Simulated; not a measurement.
Calculated 14N nuclear quadrupole resonance for CsCSN

Cell: a computed structure from the Materials Project (it need not be an observed phase), atoms as given.

Space group Pnma (No. 62); a = 8.1294, b = 6.4396, c = 8.5098 Å.

```
site  Wyckoff  site symmetry       x       y       z
  Cs       4c            .m.  0.6805  0.2500  0.3952
   C       4c            .m.  0.6735  0.2500  0.9411
   S       4c            .m.  0.9759  0.7500  0.3126
   N       4c            .m.  0.2850  0.2500  0.4678
```

One atom of each set is listed.

All values are calculated (DFT, r2SCAN, plane waves and PAW, scalar-relativistic, 500 eV cutoff, Γ-centred 4×5×4 k-points, Fermi–Dirac smearing 0.02 eV), not measured.

14N: I = 1, Q = 20.44 mb (year-2017 value). Static lattice, zero field.

Question: The simulated lines lie at 0.0711, 1.58, 1.65 MHz. What are |C_Q|, η and |V_zz| at N?

Answer: For I = 1 the lines are ν± = (3/4)|C_Q|(1 ± η/3) and ν₀ = |C_Q|η/2. Here |C_Q| = 2.16 MHz, η = 0.07 and |V_zz| = 4.36 × 10²¹ V/m². The calculation gives V_zz negative; the lines don't show the sign. The site has 1 C at 1.19 Å; also 2 Cs at 3.20–3.27 Å.

At N V_zz points along its bond to C (within 2°).

The largest force is 1.2 eV/Å, so the atoms aren't at the calculated equilibrium and relaxing them would move these values.

The run behind this (16 atoms in its input) took 4.2 min (wall time) on one thread of Arm Neoverse N1. Launch command: `dft run input.yaml --threads 1 --pin off --max-ram 2560MiB --backend cpu --events-out ev --progress --plain --runs-dir out`. The host was shared with other jobs. The program was a development build.
